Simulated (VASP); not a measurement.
# Ti: single point with r2SCAN

Ti:

```
Ti
1.0
    -1.48694    1.48694    1.48694
     1.48694   -1.48694    1.48694
     1.48694    1.48694   -1.48694
Ti
1
Direct
  0.00000 0.00000 0.00000
```

This isn't the form of Ti at room conditions, which is hcp.

```json
{
 "Program": "VASP 6.6.1",
 "Task": "single point",
 "Functional": "r2SCAN",
 "Potentials or basis": "VASP PAW PBE potentials, release 64 (Ti_sv)",
 "Cutoff": "520 eV",
 "k mesh": "9 × 9 × 9",
 "Occupations": "fermi-dirac, width 0.1 eV",
 "Spin": "no spin polarisation"
}
```

| Quantity | Value |
| --- | --- |
| Pressure | 45.9 GPa |
| Band gap on the k mesh | none (metal or under the smearing width) |

Levels at points of the mesh, in eV from the Fermi level:
```tsv
k point	band 2	band 3	band 4	band 5	band 6	band 7	band 8	band 9	band 10	band 11
(0.00, 0.00, 0.00)	-32.69	-32.69	-32.69	-6.69	1.38	1.38	1.38	3.86	3.86	20.18
```

Run time: 18 s on 1 thread of Intel(R) Xeon(R) Platinum 8488C (Sapphire Rapids), on a shared host, peak memory 0.13 GiB.

Caveat: the pressure on the cell as given is tens of GPa; the PAW data sets were made with another functional, which shifts forces and pressure a little.
